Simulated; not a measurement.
**Sr across functionals**

```xyz
1
Lattice="-2.4250 2.4250 2.4250 2.4250 -2.4250 2.4250 2.4250 2.4250 -2.4250" Properties=species:S:1:pos:R:3 pbc="T T T"
Sr    0.0000    0.0000    0.0000
```

Conventional cell: a = 4.850 Å, b = 4.850 Å, c = 4.850 Å, α = 90.00°, β = 90.00°, γ = 90.00°. Sr (atom 1) has 8 Sr at 4.20 Å as nearest neighbours.

The cell is a measured one (Crystallography Open Database entry 9008551); the temperature and pressure of the measurement aren't taken into account, and nothing was relaxed. It was measured hot, at 887 K.

One fixed cell is solved with several functionals by LAPW (all electrons), scalar-relativistically. A positive pressure means that the functional wants a larger cell.

Settings: a Γ-centred 12×12×12 k mesh, Fermi–Dirac smearing of 0.05 eV, basis error target 0.25 meV/atom, no spin polarisation.

| setting | P (GPa) | lowest level at Γ above −25 eV, from the valence-band top or, without a gap, the Fermi level (eV) |
| --- | --- | --- |
| PBE | ? | -18.57 |
| LDA | -1.83 | -18.53 |
| PBEsol | -1.14 | -18.52 |
| r²SCAN | ? | -19.31 |

**Question.** Give the missing entry: row "r²SCAN", column "P (GPa)".

**Answer.** -0.23.

**Question.** Fill in "P (GPa)" for the row "PBE".

**Answer.** -0.59.

Time and hardware: 4 timed runs behind this needed 3.5 to 6.8 s of wall time each, on one thread of AMD EPYC 7R43 (Zen 3) or Arm Neoverse V2. Launch command: `dft run input.yaml --threads 1 --pin off --max-ram 2048MiB --backend cpu --events-out ev --progress --plain --runs-dir out`. The hosts were shared with other jobs. The program was a development build.
